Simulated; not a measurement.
**Compressing TaRu: a fit and a missing row**

TaRu, P4/mmm, a = 3.056 Å, c = 3.423 Å. The structure is a COD entry; whether it is the stable form wasn't checked. The program: PBE, PAW, 420 eV, Γ-centred 14×14×12 mesh on 2 atoms, Gaussian smearing 0.10 eV; no spin polarisation. Shape and atoms are relaxed at each volume; pressure is positive in compression.

| V (Å³/atom) | P (GPa) |
| --- | --- |
| 14.067 | 42.58 |
| 14.547 | ? |
| 15.026 | 17.88 |
| 15.506 | 8.22 |
| 15.986 | 0.00 |
| 16.465 | -7.01 |
| 16.945 | -12.98 |
| 17.584 | -19.57 |

**Question.** Take V0 = 15.986 Å³/atom, fit the third-order Birch–Murnaghan form to the other rows, and predict the missing pressure.

**Answer.** With the Eulerian strain f = ½[(V0/V)^(2/3) − 1] and y = P/[3f(1 + 2f)^(5/2)], the form is the line y = B0 + 1.5 B0 (B0′ − 4) f. Rows (f, y): 0.04450, 257.7; 0.02108, 255.0; 0.01027, 253.6; -0.00974, 252.0; -0.01905, 250.3; -0.03077, 248.5. Means f = 0.002715, y = 252.85; Σ(Δf)² = 0.003890, ΣΔfΔy = 0.4596; the slope is their ratio. y = 252.5 + 118.1 f GPa, so B0 = 252.5 GPa and B0′ = 4 + 2 × (118.1)/(3 × 252.5) = 4.31. At V = 14.547, f = 0.03245, y = 256.33 and P = 29.20 GPa. The run gave 29.23 GPa, so the fit is 0.03 GPa too low, a small miss on the scale of the series.

Spin–orbit coupling is left out, which can shift energies with elements as heavy as these.

Wall time of the runs with 2 atoms in the input, where recorded: PBE fixed-volume relaxation (7 runs), 18 to 43 s each; PBE cell relaxation, 65 s. They ran on one thread of Arm Neoverse V1. Launch command: `dft run input.yaml --threads 1 --pin off --max-ram 2560MiB --backend cpu --events-out ev --progress --plain --runs-dir out`. Each time covers all that its run computed. The hosts were shared, and the program was a development build.
